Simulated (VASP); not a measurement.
Runs of VASP 6.6.1 on MgPd. Symmetry: Pm-3m, No. 221, cubic system. Conventional cell: a = 3.160 Å, b = 3.160 Å, c = 3.160 Å, α = 90.00°, β = 90.00°, γ = 90.00°. Pd (site symmetry m-3m) is surrounded by 8 Mg at 2.74 Å. Around Mg (site symmetry m-3m) lie 8 Pd at 2.74 Å. 

| task | level | potentials or basis | spin | U | cell | k mesh | smearing | LDAUTYPE | hund's J | other keys | gap on the mesh (eV) | pressure (GPa) | moment (μB) |
| --- | --- | --- | --- | --- | --- | --- | --- | --- | --- | --- | --- | --- | --- |
| density of states | r2SCAN | VASP PAW PBE potentials, release 64 (Pd, Mg) | non-collinear, random start | - | as given | 6 × 6 × 6 | methfessel-paxton 0.1 eV | - | - | - | none | -0.1 | 0.00 |
| optical spectrum | MS2 | VASP PAW PBE potentials, release 64 (Pd, Mg) | collinear, ferromagnetic start | - | as given | 8 × 8 × 8 | methfessel-paxton 0.2 eV | - | - | ALGO = Conjugate; ISYM = 1 | none | (a) | 0.00 |
| single point | LDA | VASP PAW LDA potentials, release 54 (Pd, Mg) | off | - | as given | 8 × 8 × 8 | gaussian 0.1 eV | - | - | - | none | -5.7 | - |
| single point | revPBE+U | VASP PAW PBE potentials, release 64 (Pd, Mg_pv) | off | Pd d U = 3.5 eV, J = 0.5 eV | volume scaled by 0.88 | 8 × 8 × 8 | fermi-dirac 0.02 eV | 2 | 0.5 | - | none | 20.0 | - |

Alike in all rows: cutoff (eV) 520.

**Question.** Fill in the values left out.

**Answer.** (a) -1.2.

Caveats: the PAW data sets were made with another functional, which shifts forces and pressure a little (some runs); spectra need much finer meshes, so this one isn't converged (some runs); independent-particle spectra lack excitons (some runs); the intraband (Drude) part of a metal's response may be missing (some runs); U without spin polarisation on a metal has little footing (some runs); the U is typed as a test and isn't derived for this compound (some runs).

A k mesh can miss the band edges, and the runs leave out spin-orbit coupling on Pd.

A gap of «none» marks a metal or a gap under the smearing width.

The runs don't all hold the same shells in valence.

Runs at the PBE level aren't shown here.

Time and hardware: 4 timed runs behind this (inputs of 2 atoms) needed 7.8 s to 16 min of wall time each, on one MPI rank of AMD EPYC 7R43 (Zen 3). Of these: LDA single point, 7.8 s; revPBE+U single point, 15 s. This isn't a like-for-like benchmark. The hosts were shared with other jobs, which can slow a run.
